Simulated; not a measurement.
(100) slab cut from the bulk of WC, 15 Å of vacuum:

```
CELL_PARAMETERS angstrom
2.84708 0.00000 0.00000
0.00000 2.92177 0.00000
0.00000 0.00000 25.96476
ATOMIC_POSITIONS crystal
C 0.50000 0.00000 0.28885
W 0.00000 0.50000 0.32134
C 0.50000 0.50000 0.38631
W 0.00000 0.00000 0.41879
C 0.50000 0.00000 0.48376
W 0.00000 0.50000 0.51624
C 0.50000 0.50000 0.58121
W 0.00000 0.00000 0.61369
C 0.50000 0.00000 0.67866
W 0.00000 0.50000 0.71115
```

All numbers below come from DFT PBE, scalar-relativistic, plane waves, PAW. Settings: cutoff 420 eV, Γ-centred mesh 12×12×1 on the computed 10-atom cell, Gaussian smearing of 0.10 eV; no spin polarisation. The cell repeats along c with a dipole correction in the vacuum.

This base run converges in 12 iterations with a largest force of 2.553 eV/Å and a work function of 5.28 eV on the top face.

One setting at a time is then changed, some of them on purpose to poor values; changes count from the base run, energies are extrapolated to zero smearing, γ keeps the base's bulk energy, atoms stay where they are, a change of functional drops any dispersion correction, and risky runs are capped at 50 to 100 iterations.

Task: What does each change do? field of 0.1 V/Å along c; cutoff 200 eV; field of -0.3 V/Å along c; the slab thinned to 4 atoms (same faces, atoms at the bulk's places); at most 2 SCF iterations; functional r2SCAN (500 eV); the slab thickened to 14 atoms (same faces, atoms at the bulk's places).

Result:
```csv
change,outcome,SCF iterations,ΔE (meV/atom),Δγ (J/m²),Δφ top (eV),largest force (eV/Å),largest change of a force (eV/Å)
field of 0.1 V/Å along c,converged,13,-0.6,,,2.543,0.010
cutoff 200 eV,converged with warnings,11,+2539.3,,+0.11,2.929,0.376
field of -0.3 V/Å along c,converged,14,-2.0,,,2.583,0.030
"the slab thinned to 4 atoms (same faces, atoms at the bulk's places)",converged,8,+618.9,+0.001,+0.03,2.369,
at most 2 SCF iterations,not converged,2,,,,,
functional r2SCAN (500 eV),converged,12,,,+0.12,2.764,0.288
"the slab thickened to 14 atoms (same faces, atoms at the bulk's places)",converged,10,-117.5,+0.004,0.00,2.556,
```

Spin-orbit coupling is left out, which matters for the bands of heavy elements. In some of the runs (cutoff 200) charge leaks into the vacuum, so their work functions can be off.

Cost: 8 runs of about 7.9 core-minutes in all, on Oxide Virtual Turin-like Processor (Zen 5) (shared hosts).